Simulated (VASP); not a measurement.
GaAs:

```
As Ga
1.0
     3.99359    0.00000    0.00000
    -1.99680    3.45855    0.00000
     0.00000    0.00000    6.58611
As Ga
2 2
Cartesian
  1.9968 1.1529 5.7564
  0.0000 2.3057 2.4633
  1.9968 1.1529 3.2929
  0.0000 2.3057 6.5860
```

Measurements of this composition are mostly on another form, of space group No. 216.

| Item | Value |
| --- | --- |
| Program | VASP 6.6.1 |
| Task | relaxation of cell and atoms |
| Functional | optB86b-vdW |
| Potentials or basis | VASP PAW PBE potentials, release 64 (As, Ga_d) |
| Cutoff | 600 eV |
| k mesh | 8 × 8 × 4 |
| Occupations | fermi-dirac, width 0.05 eV |
| Spin | no spin polarisation |

At the start: pressure 1.5 GPa; volume 22.74 Å³/atom.

Where does the relaxation end?

Over 9 steps the energy falls by 2.2 meV/atom and the volume is 23.23 Å³/atom (+2.1 %); space group P6_3mc (No. 186, to 0.05 Å).

Step by step:
| step | energy change (eV) | largest force (eV/Å) | pressure (GPa) | volume (Å³) |
| --- | --- | --- | --- | --- |
| 1 | 0.0000 | 0.0213 | 1.52 | 90.97 |
| 2 | -0.0071 | 0.0065 | -0.51 | 93.83 |
| 3 | -0.0088 | 0.0055 | 0.02 | 92.92 |
| 4 | -0.0088 | 0.0026 | -0.03 | 92.96 |
| 5 | -0.0088 | 0.0020 | 0.11 | 92.90 |
| 6 | -0.0088 | 0.0056 | 0.00 | 92.92 |
| 7 | -0.0088 | 0.0034 | 0.01 | 92.92 |
| 8 | -0.0088 | 0.0029 | 0.02 | 92.91 |
| 9 | -0.0088 | 0.0010 | 0.01 | 92.92 |

Final structure:
```
As Ga
1.0
     4.02086    0.00000    0.00000
    -2.01043    3.48217    0.00000
     0.00000    0.00000    6.63649
As Ga
2 2
Direct
  0.66667 0.33333 0.87386
  0.33333 0.66667 0.37386
  0.66667 0.33333 0.50014
  0.33333 0.66667 0.00014
```

Caveat: the PAW data sets were made with another functional, which shifts forces and pressure a little.

The optB86b-vdW cell relaxation behind this (4 atoms in its input) took 7.9 min of wall time on one MPI rank of Intel Xeon Platinum 8559C (Emerald Rapids). Command: `mpirun -np 1 vasp_std > vasp.out`. The host was shared with other jobs.
